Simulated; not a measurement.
A 9-atom cell of K₂TeCl₆ started from a crystallographic database at its r2SCAN+rVV10 geometry, run in a plane-wave code at 2 levels of theory. No spin polarisation and no zero-point or thermal motion.

The r2SCAN input:
```yaml
crystal:
  lattice:
    - [0.0, 5.0168293472, 5.0168293472]
    - [5.0168293472, 0.0, 5.0168293472]
    - [5.0168293472, 5.0168293472, 0.0]
  atoms:
    - { symbol: K, position: [0.25, 0.25, 0.25] }
    - { symbol: K, position: [0.75, 0.75, 0.75] }
    - { symbol: Te, position: [0.0, 0.0, 0.0] }
    - { symbol: Cl, position: [0.2528180795, 0.2528180795, 0.7471819205] }
    - { symbol: Cl, position: [0.7471819205, 0.7471819205, 0.2528180795] }
    - { symbol: Cl, position: [0.2528180795, 0.7471819205, 0.2528180795] }
    - { symbol: Cl, position: [0.2528180795, 0.7471819205, 0.7471819205] }
    - { symbol: Cl, position: [0.7471819205, 0.2528180795, 0.7471819205] }
    - { symbol: Cl, position: [0.7471819205, 0.2528180795, 0.2528180795] }
kpoints:
  mp_grid: { grid: [4, 4, 4] }
  band_path:
    path:
      - [0.0, 0.0, 0.0]
      - [0.5, 0.0, 0.5]
      - [0.625, 0.25, 0.625]
      - [0.375, 0.375, 0.75]
      - [0.5, 0.5, 0.5]
      - [0.5, 0.25, 0.75]
      - [0.25, -0.5, -0.25]
      - [0.0, 0.0, 0.5]
    npoints: 1
hamiltonian:
  xc: r2scan
scf:
  occupations: { method: fixed }
  n_extra_bands: 6
output:
  forces: true
  stress: true
  eigenvalues: true
```

Main results, then, where recorded, the levels near the gap in eV from the Fermi energy (columns number the bands from 0), one row a point of the path (Γ, X, U, K, L, W, W, L):
```
Crystal: 9 atoms, lattice volume = 252.533 Å³
Symmetry: 48 space group operations
Space group: Fm-3m (ITA 225)
```
```
Basis set: ecut = 500 eV, 6375 PW (Γ)
Bands: 44, of which v1, the nominal top of the filled ones, is band 38 counted from 1 (37 counted from 0)
k-points: 8 of 64
Free energy (F): -16593.822796 eV
Fermi energy:    2.974573 eV
--- Forces (eV/Å), atoms counted from 1 ---
  atom   1  K       0.00000      0.00000      0.00000
  atom   2  K       0.00000      0.00000      0.00000
  atom   3  Te      0.00000      0.00000      0.00000
  atom   4  Cl      0.00000      0.00000    -0.01587
  atom   5  Cl      0.00000      0.00000      0.01587
  atom   6  Cl      0.00000    -0.01587      0.00000
  atom   7  Cl      0.01587      0.00000      0.00000
  atom   8  Cl      0.00000      0.01587      0.00000
  atom   9  Cl    -0.01587      0.00000      0.00000
--- Stress (GPa, compression-positive) ---
        0.695980       0.000000       0.000000
        0.000000       0.695980       0.000000
        0.000000       0.000000       0.695980
  P = ⅓ Tr σ = 0.6960 GPa (6.960 kbar)
```
```tsv
band_33	band_34	band_35	band_36	band_37	band_38	band_39	band_40
-1.709	-1.306	-1.110	-1.110	-1.110	3.076	3.076	3.076
-2.062	-1.799	-1.799	-1.128	-0.003	3.461	3.461	3.726
-1.935	-1.713	-1.707	-1.271	-0.025	3.271	3.658	3.679
-1.935	-1.713	-1.707	-1.271	-0.025	3.271	3.658	3.679
-1.547	-1.473	-1.473	-1.470	-0.294	2.613	3.812	3.812
-1.908	-1.857	-1.452	-1.452	0.000	3.428	3.605	3.605
-1.908	-1.857	-1.452	-1.452	0.000	3.428	3.605	3.605
-1.547	-1.473	-1.473	-1.470	-0.294	2.613	3.812	3.812
```

With r2SCAN the valence top lies at W and the conduction bottom at L, 2.61 eV higher; the smallest vertical gap, at L, is 2.91 eV.

Problem. In the first input these blocks are replaced (the band path and keys that only write files left aside):
```yaml
hamiltonian:
  xc: pbe0
```
What comes out?

Solution.
```
Basis set: ecut = 420 eV, 4957 PW (Γ)
Bands: 44, of which v1, the nominal top of the filled ones, is band 38 counted from 1 (37 counted from 0)
k-points: 8 of 64
Exchange kernel: α = 0.2500, full range, Wigner–Seitz truncation, v(0) = 22160.3920 eV·Å³, q-mesh 4×4×4
hybrid outer 1: dexx = +2.149e-2 eV, tail = 7.45e-5 eV
hybrid outer 2: dexx = +1.462e-6 eV, tail = 3.08e-8 eV, Δε = 1.48e-3 eV, ΔF = 3.90e-3 eV/Å
Free energy (F): -16554.438271 eV
Fermi energy:    2.313842 eV
--- Forces (eV/Å), atoms counted from 1 ---
  atom   1  K       0.00000      0.00000      0.00000
  atom   2  K       0.00000      0.00000      0.00000
  atom   3  Te      0.00000      0.00000      0.00000
  atom   4  Cl      0.00000      0.00000    -0.21617
  atom   5  Cl      0.00000      0.00000      0.21617
  atom   6  Cl      0.00000    -0.21617      0.00000
  atom   7  Cl      0.21617      0.00000      0.00000
  atom   8  Cl      0.00000      0.21617      0.00000
  atom   9  Cl    -0.21617      0.00000      0.00000
--- Stress (GPa, compression-positive) ---
        0.690738       0.000000       0.000000
        0.000000       0.690738       0.000000
        0.000000       0.000000       0.690738
  P = ⅓ Tr σ = 0.6907 GPa (6.907 kbar)
```
```tsv
band_33	band_34	band_35	band_36	band_37	band_38	band_39	band_40
-2.014	-1.416	-1.416	-1.416	-1.405	4.304	4.304	4.304
-2.214	-2.122	-2.122	-1.435	0.000	4.723	4.723	5.014
-2.209	-2.049	-2.018	-1.583	-0.026	4.512	4.938	4.962
-2.209	-2.049	-2.018	-1.583	-0.026	4.512	4.938	4.962
-1.870	-1.799	-1.755	-1.755	-0.318	3.797	5.109	5.109
-2.223	-2.107	-1.778	-1.778	0.000	4.683	4.880	4.880
-2.223	-2.107	-1.778	-1.778	0.000	4.683	4.880	4.880
-1.870	-1.799	-1.755	-1.755	-0.318	3.797	5.109	5.109
```
The PBE0 gap is indirect, 3.80 eV (W to L), below the direct gap of 4.12 eV at L. The mean pressure at these positions is +0.7 GPa, compression counted positive. (The program warns that its thresholds are loose for a hybrid's stress.)

Totals of different functionals can't be compared.

No spin-orbit coupling is included; it can move band edges with weight on the heavy atoms by tenths of an eV.

Cost: 5 timed runs behind this (inputs of 9 atoms) needed 6.6 to 71 s of wall time each (median 7 s), on 2 threads of AMD EPYC 7R13 (Zen 3), plus one NVIDIA H100 GPU for one of the runs. For example: PBE band structure, 6.9 s on 2 threads; r2SCAN single point, 7 s on 2 threads; r2SCAN+rVV10 relaxation, 46 s on 2 threads; PBE0 single point, 71 s on one NVIDIA H100 GPU, with 2 threads. Each time covers all that its run computed. The hosts were shared with other jobs. The program was a development build.
